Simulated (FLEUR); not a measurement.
# LiMoO2 (R-3m) in FLEUR: single point with PBE

Aim: the single point of LiMoO2 with PBE.

All numbers are computed with FLEUR MaX-R8.1 (patched build s14); they aren't measurements. Logs are shortened: lines on timing, memory, paths and dates and some standing lists are left out, and cuts for length are marked.

### 1 The structure

It takes space group R-3m (No. 166, trigonal). Conventional cell: a = 2.769 Å, b = 2.769 Å, c = 16.050 Å, α = 90.00°, β = 90.00°, γ = 120.00°. Mo (site symmetry -3m) has 6 O at 2.12 Å as nearest neighbours. Around O (site symmetry 3m) lie 3 Li at 2.05 Å and 3 Mo at 2.12 Å. Li (site symmetry -3m) has 6 O at 2.05 Å as nearest neighbours.

The cell comes from a database or a generator and needn't be the stable form of this composition.

### 2 Single point, PBE

inp.xml reads:

```xml
<?xml version="1.0" encoding="UTF-8" standalone="no"?>
<fleurInput fleurInputVersion="0.39">
   <comment>
      LiMoO2                                                                                              
   </comment>
   <calculationSetup>
      <cutoffs Kmax="4.62" Gmax="14.3" GmaxXC="14.3" numbands="0"/>
      <scfLoop itmax="60" minDistance="0.00001" maxIterBroyd="15" imix="Anderson" alpha="0.05" precondParam="0.0" spinf="2.0"/>
      <coreElectrons ctail="T" frcor="F" kcrel="0" coretail_lmax="0"/>
      <xcFunctional name="pbe" relativisticCorrections="F"/>
      <magnetism jspins="1"/>
      <soc l_soc="F" theta="0.0" phi="0.0" spav="F"/>
      <expertModes spex="0" secvar="F"/>
      <geometryOptimization l_f="T" forcealpha="1.0" forcemix="BFGS" epsdisp="0.0005" epsforce="0.0002"/>
      <ldaU l_linMix="F" mixParam="0.05" spinf="1.0"/>
   </calculationSetup>
   <cell>
      <bzIntegration valenceElectrons="29.0" mode="hist" fermiSmearingEnergy="0.00183747">
         <kPointListSelection listName="default-1"/>
         <!-- k-points included here -->
         <xi:include xmlns:xi="http://www.w3.org/2001/XInclude" href="kpts.xml"> </xi:include>
      </bzIntegration>
      <!-- symmetry operations included here -->
      <xi:include xmlns:xi="http://www.w3.org/2001/XInclude" href="sym.xml"> </xi:include>
      <bulkLattice scale="1.0">
         <bravaisMatrix>
            <row-1>    2.6165810814459394     1.5106837917773346    10.1097213536425095</row-1>
            <row-2>   -2.6165810814459394     1.5106837917773346    10.1097213536425095</row-2>
            <row-3>    0.0000000000000000    -3.0213675835546692    10.1097213536425095</row-3>
         </bravaisMatrix>
      </bulkLattice>
   </cell>
   <atomSpecies>
[... 25 lines left out ...]
         </electronConfig>
         <energyParameters s="2" p="2" d="3" f="4"/>
         <lo type="SCLO" l="0" n="2" eDeriv="2"/>
         <lo type="SCLO" l="1" n="2" eDeriv="2"/>
         <lo type="SCLO" l="2" n="3" eDeriv="2"/>
      </species>
      <species name="Lithium (Li)" element="Li" atomicNumber="3">
         <mtSphere radius="1.74" gridPoints="593" logIncrement="0.016"/>
         <atomicCutoffs lmax="8" lnonsphr="6"/>
         <electronConfig flipSpins="F">
            <coreConfig></coreConfig>
            <valenceConfig>(1s1/2) (2s1/2)</valenceConfig>
            <stateOccupation state="(2s1/2)" spinUp="0.500000" spinDown="0.500000"/>
         </electronConfig>
         <energyParameters s="2" p="2" d="3" f="4"/>
         <lo type="SCLO" l="0" n="1" eDeriv="0"/>
         <lo type="SCLO" l="1" n="2" eDeriv="2"/>
         <lo type="SCLO" l="2" n="3" eDeriv="2"/>
      </species>
   </atomSpecies>
   <atomGroups>
      <atomGroup species="Molybdenum (Mo)">
         <relPos label="                   1">.0000000000 .0000000000 .0000000000</relPos>
         <force calculate="T" relaxXYZ="TTT"/>
      </atomGroup>
      <atomGroup species="Oxygen (O)">
         <relPos label="                   2">-.2463932100 -.2463932100 -.2463932100</relPos>
         <relPos label="                   3">.2463932100 .2463932100 .2463932100</relPos>
         <force calculate="T" relaxXYZ="TTT"/>
      </atomGroup>
      <atomGroup species="Lithium (Li)">
         <relPos label="                   4">1.000/2.000 1.000/2.000 1.000/2.000</relPos>
         <force calculate="T" relaxXYZ="TTT"/>
      </atomGroup>
   </atomGroups>
   <output dos="F" band="F" slice="F">
      <checks vchk="F" cdinf="F"/>
      <bandDOS minEnergy="-.5*Htr" maxEnergy="0.5*Htr" sigma="0.015" storeEVData="T"/>
      <vacuumDOS vacdos="F" integ="F" star="F" nstars="0" locx1="0.0" locy1="0.0" locx2="0.0" locy2="0.0" nstm="0" tworkf="0.0"/>
      <unfoldingBand unfoldBand="F" supercellX="1" supercellY="1" supercellZ="1"/>
      <plotting iplot="0" polar="F">
         <plot TwoD="T" vec1="  1.0  0.0  0.0" vec2="  0.0  1.0  0.0" vec3="  0.0  0.0  1.0" zero="  0.0  0.0  0.0" file="plot"/>
      </plotting>
      <chargeDensitySlicing numkpt="0" minEigenval="0.0" maxEigenval="0.0" nnne="0" pallst="F"/>
      <specialOutput eonly="F"/>
      <magneticCircularDichroism mcd="F" energyLo="-10.0" energyUp="0.0"/>
   </output>
  <!-- We include the file relax.xml here to enable relaxations (see documentation) -->
  <xi:include xmlns:xi="http://www.w3.org/2001/XInclude" href="relax.xml"> <xi:fallback/> </xi:include>
</fleurInput>
```

crystal.txt reads:

```
LiMoO2
&input cartesian=F /
1.3846350788  0.7994194355  5.3498341490
-1.3846350788  0.7994194355  5.3498341490
0.0000000000  -1.5988388710  5.3498341490
1.8897261246
1.0 1.0 1.0

4
42 0.0000000000  0.0000000000  0.0000000000
8 0.7536067900  0.7536067900  0.7536067900
8 0.2463932100  0.2463932100  0.2463932100
3 0.5000000000  0.5000000000  0.5000000000

&kpt div1=11 div2=11 div3=11 gamma=T /
```

Potentials or basis: all-electron, FLAPW.

Command:

```
$ inpgen -f crystal.txt -profile fastHighL
$ # inp.xml edited to the form shown
$ fleur
```

What it wrote:

```text
Welcome to FLEUR        (www.flapw.de)
      MaX-Release 8.1          (www.max-centre.eu)

 ========== k-point set info ==========
 Selected k-point list: default-1
 k-point list type: mesh
 11 x 11 x 11
 Number of k points: 146

 ------------Calculation Setup---------------------------
 Number of OMP-threads    :            1
 Number of basis functions:          550
 Approximate size of matrices (H+S) per k-point:         0.005 GB
 --------------------------------------------------------
 Iteration:     1   Distance:      32.21428128 me/bohr^3
 Iteration:     2   Distance:      26.83895693 me/bohr^3
 Iteration:     3   Distance:       9.52512971 me/bohr^3
 Iteration:     4   Distance:      15.83893487 me/bohr^3
 Iteration:     5   Distance:       6.16528454 me/bohr^3
 Iteration:     6   Distance:       1.37408614 me/bohr^3
 Iteration:     7   Distance:       2.09888710 me/bohr^3
 Iteration:     8   Distance:       0.40278301 me/bohr^3
 Iteration:     9   Distance:       0.32826095 me/bohr^3
 Iteration:    10   Distance:       0.06293687 me/bohr^3
 Iteration:    11   Distance:       0.04020547 me/bohr^3
 Iteration:    12   Distance:       0.00881112 me/bohr^3
 Iteration:    13   Distance:       0.00590610 me/bohr^3
 Iteration:    14   Distance:       0.00160031 me/bohr^3
 Iteration:    15   Distance:       0.00159218 me/bohr^3
 Iteration:    16   Distance:       0.00122931 me/bohr^3
 Iteration:    17   Distance:       0.00032485 me/bohr^3
 Iteration:    18   Distance:       0.00015609 me/bohr^3
 Iteration:    19   Distance:       0.00002343 me/bohr^3
 Iteration:    20   Distance:       0.00001988 me/bohr^3
 Iteration:    21   Distance:       0.00000764 me/bohr^3

 ********************************************************************
 Run finished successfully
 Stop message:
   Structural relaxation: Done
 ********************************************************************
```

Wall time 4.8 min (1 thread of Intel Xeon 6975P-C (Granite Rapids), shared host); peak memory 0.1 GiB.

What came out:

* Free energy: -114498.8013 eV
* Largest force: 0.005 eV/Å
* Band gap on the k mesh: none (metal or under the smearing width)
* Valence electrons inside the program's atomic spheres: Mo 9.94; O 5.62; Li 2.17 (radii Mo 1.86, O 1.74, Li 1.74 bohr)

Forces on the atoms (eV/Å):
```
Mo   0.000  0.000  0.000
O    0.000  0.000 -0.005
O    0.000  0.000  0.005
Li   0.000  0.000  0.000
```

Levels at points of the mesh, in eV from the Fermi level:
```csv
k point,band 10,band 11,band 12,band 13,band 14,band 15,band 16,band 17,band 18,band 19
"(0.00, 0.00, 0.00)",-5.10,-4.02,-2.89,-2.89,-1.81,-0.52,-0.52,2.78,2.78,4.31
```

Core levels (eV from the Fermi level):
```
atom                                                                                                                             levels
1 Mo  1s1/2 -19810.9, 2s1/2 -2795.7, 2p1/2 -2571.6, 2p3/2 -2465.1, 3s1/2 -474.1, 3p1/2 -388.8, 3p3/2 -371.3, 3d3/2 -220.7, 3d5/2 -217.4
 2 O                                                                                                                       1s1/2 -506.8
 3 O                                                                                                                       1s1/2 -506.8
```

Caveat: an odd number of electrons without spin polarisation forces a metal; a magnetic or distorted state may lie lower.
